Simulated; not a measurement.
**What LaI2 must beat in the La–I system**

Level of theory: DFT PBE, scalar-relativistic, plane waves, PAW. Settings: cutoff 420 eV, Γ-centred meshes spaced at most about 0.3 Å⁻¹, and about 0.25 Å⁻¹ or finer for metals (2π included), Gaussian smearing. No spin polarisation.

Energies over the elements count from the elements' standard structures at the same level, with no fitted energy shifts.

All energies are static (0 K, no zero-point motion). For metals, differences of a few meV/atom aren't resolved. Weakly bound directions are ill-defined at this level, which has no dispersion term (LaI2 I4/mmm, La2I5 P2_1/m, LaI3 Cmcm). These runs have no spin–orbit coupling, which can matter for I. In LaI2 I4/mmm an odd number of electrons in the primitive cell allows no gap without spin; a larger cell or a magnetic state could open one. A magnetic state wasn't ruled out in cells without spin, among them LaI2 I4/mmm. The reference form of I is held partly by dispersion forces, which this level lacks.

The table holds the lowest structure computed at each composition within 0.1 eV/atom of the hull, and the phase in question; other known phases may be missing.

```
phase      form                          source    x(I)  ΔE_f (eV/atom)
   La   element                               -  0.0000           0.000
  LaI  P6_3/mmc  Materials Project, matches COD  0.5000          -1.077
 LaI2    I4/mmm  Materials Project, matches COD  0.6667               ?
La2I5    P2_1/m  Materials Project, matches COD  0.7143          -1.497
 LaI3      Cmcm               Materials Project  0.7500          -1.551
    I   element                               -  1.0000           0.000
```

Problem. Below what formation energy would LaI2 be stable against the other rows?

Solution. The lowest mixture at x = 0.6667 joins LaI (x = 0.5000) and La2I5 (x = 0.7143). The lever rule gives a share t = (0.6667 − 0.5000)/(0.7143 − 0.5000) = 0.778 of the atoms in La2I5, so the tie line stands at -1.077 + 0.778 × (-1.497 − (-1.077)) = -1.404 eV/atom.

Problem. Does it get there?

Solution. The cell (I4/mmm; a = 3.951 Å, c = 15.745 Å) has -1.433 eV/atom, 29 meV/atom below the line. So it is stable against the phases computed.
